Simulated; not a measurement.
Property card for FeSi2

Method: DFT PBE, scalar-relativistic, plane waves, PAW.

Settings: cutoff 420 eV, Γ-centred mesh 12×12×6 on the computed 6-atom cell, Gaussian smearing of 0.10 eV; no spin polarisation.

The structure is relaxed at this level of theory with its symmetry kept, and needn't be the ground state of this composition.

```cif
data_structure
_symmetry_space_group_name_H-M 'P 1'
_symmetry_Int_Tables_number 1
_cell_length_a 3.8152
_cell_length_b 3.8152
_cell_length_c 8.5662
_cell_angle_alpha 90.000
_cell_angle_beta 90.000
_cell_angle_gamma 120.000
_cell_volume 107.98
loop_
_atom_site_label
_atom_site_type_symbol
_atom_site_fract_x
_atom_site_fract_y
_atom_site_fract_z
_atom_site_occupancy
Fe1 Fe 0.00000 0.00000 0.25000 1
Fe2 Fe 0.00000 0.00000 0.75000 1
Si1 Si 0.00000 0.00000 0.00000 1
Si2 Si 0.00000 0.00000 0.50000 1
Si3 Si 0.66667 0.33333 0.25000 1
Si4 Si 0.33333 0.66667 0.75000 1
```

Problem. Formation energy from the elements' standard states (uncorrected)?

Solution. +0.257 eV/atom.

Problem. Kohn–Sham band gap?

Solution. none (metal).

Problem. Density of states at the Fermi level?

Solution. 3.1 states/eV per cell.

Problem. Orbital (Löwdin) character within 0.5 eV of the Fermi level?

Solution. Fe 3d 55 %, Si 3p 37 %, unprojected 4 %.

Problem. Bader charge by site (e)?

Solution. Fe (2 in the cell) -0.96, Si (2 in the cell) 0.34, Si (2 in the cell) 0.62.

A magnetic start lost its moments in a first run, so spin was left out; other magnetic orders weren't tried.

Another cell of FeSi2 relaxed alike, in P4/mmm, lies 0.64 eV/atom lower, so this cell isn't the stable form at this level.

The cell was found from a structure generator's guess, not taken from experiment. Löwdin shares on free-atom orbitals overweight diffuse shells.

Wall-clock times, where recorded: PBE single point (2 runs, 6 atoms), 20 s to 3.1 min each; PBE cell relaxation (2 runs, 3 to 6 atoms), 64 s to 2.5 min each. They ran on one thread of Intel Xeon Platinum 8259CL (Skylake/Cascade Lake). Launch command: `dft run input.yaml --threads 1 --pin off --max-ram 2560MiB --backend cpu --events-out ev --progress --plain --runs-dir out`. The times give a sense of scale, and aren't a controlled comparison. The hosts were shared, so the times are rough. The program was a development build.
